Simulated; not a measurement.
Molecular dynamics on a 2×2×1 supercell (12 atoms) of PdTe2 (P-3m1), relaxed with r2SCAN+rVV10. Forces come from r2SCAN in a PAW code: constant energy and volume (NVE), velocities drawn at 1000 K, steps of 1.5 fs. Spin polarisation is off, nuclei are classical, and the run is far too short for thermal averages.

```yaml
crystal:
  lattice:
    - [8.1072528125, 0.0, 0.0]
    - [-4.0536264062, 7.0210868905, 0.0]
    - [0.0, 0.0, 5.1831204993]
  atoms:
    - { symbol: Te, position: [0.1666666667, 0.3333333333, 0.2631558242] }
    - { symbol: Te, position: [0.3333333333, 0.1666666667, 0.7368441758] }
    - { symbol: Pd, position: [0.0, 0.0, 0.0] }
    - { symbol: Te, position: [0.1666666667, 0.8333333333, 0.2631558242] }
    - { symbol: Te, position: [0.3333333333, 0.6666666667, 0.7368441758] }
    - { symbol: Pd, position: [0.0, 0.5, 0.0] }
    - { symbol: Te, position: [0.6666666667, 0.3333333333, 0.2631558242] }
    - { symbol: Te, position: [0.8333333333, 0.1666666667, 0.7368441758] }
    - { symbol: Pd, position: [0.5, 0.0, 0.0] }
    - { symbol: Te, position: [0.6666666667, 0.8333333333, 0.2631558242] }
    - { symbol: Te, position: [0.8333333333, 0.6666666667, 0.7368441758] }
    - { symbol: Pd, position: [0.5, 0.5, 0.0] }
kpoints:
  mp_grid: { grid: [3, 3, 4] }
hamiltonian:
  xc: r2scan
scf:
  occupations: { method: fermi_dirac, width: 0.086 }
md:
  ensemble: nve
  temperature: 1000
  timestep: 1.5
  n_steps: 40
  initial_velocities: maxwell_boltzmann
  seed: 1282
```

Command: `dft run input.yaml --threads 4 --pin off --max-ram 3686MiB --backend cpu --events-out ev --progress --plain --runs-dir out`. It ended after 7.7 min on 4 threads of Arm Neoverse V2 (shared host); peak host memory 2.3 GiB.

| step | t (fs) | T (K) | free energy F from step 0 (meV/atom) | kinetic energy (meV/atom) | largest force (eV/Å) |
| --- | --- | --- | --- | --- | --- |
| 0 | 0 | 1000 | 0.0 | 118.5 | 0.02 |
| 1 | 1.5 | 999 | 0.1 | 118.3 | 0.08 |
| 2 | 3 | 995 | 0.6 | 117.9 | 0.17 |
| 3 | 4.5 | 989 | 1.3 | 117.2 | 0.25 |
| 4 | 6 | 980 | 2.3 | 116.2 | 0.33 |
| 5 | 7.5 | 969 | 3.6 | 114.9 | 0.41 |
| 6 | 9 | 956 | 5.2 | 113.3 | 0.50 |
| 7 | 10.5 | 941 | 7.0 | 111.5 | 0.59 |
| 8 | 12 | 923 | 9.1 | 109.4 | 0.68 |
| 9 | 13.5 | 903 | 11.5 | 107.0 | 0.78 |
| 10 | 15 | 881 | 14.1 | 104.4 | 0.88 |
| 11 | 16.5 | 858 | 16.8 | 101.7 | 0.97 |
| 12 | 18 | 833 | 19.8 | 98.7 | 1.08 |
| 13 | 19.5 | 806 | 23.0 | 95.5 | 1.18 |
| 14 | 21 | 778 | 26.3 | 92.2 | 1.28 |
| 15 | 22.5 | 749 | 29.8 | 88.7 | 1.38 |
| 16 | 24 | 719 | 33.3 | 85.2 | 1.48 |

The temperature goes from 1000 K to 719 K in 24 fs. The conserved energy stays within 0.01 meV an atom. By the last step the atoms have moved 0.10 Å in the root mean square, the drift of the whole cell taken out, 0.15 Å at most. The job's limit cut the run after 16 of 40 steps.

Positions (Å) and forces (eV/Å) at step 16:
```
Te  -0.072   2.460   1.310     0.553  -1.125   0.790
Te   2.069   1.073   3.807    -0.330   0.373   0.020
Pd  -0.138  -0.019   0.035     1.042   0.197   0.018
Te  -1.963   5.865   1.367    -0.580   0.367   0.046
Te   0.094   4.650   3.842    -0.486   0.076  -0.455
Pd  -1.997   3.525   0.093    -0.782   0.427  -1.060
Te   3.985   2.387   1.337     0.183  -0.418   0.312
Te   6.114   1.231   3.802    -0.164  -0.133   0.024
Pd   4.091  -0.018  -0.078     0.096   0.206   0.568
Te   1.970   5.752   1.378    -0.055   0.715   0.166
Te   4.112   4.688   3.829    -0.138  -0.201   0.063
Pd   1.985   3.506   0.022     0.660  -0.486  -0.493
```
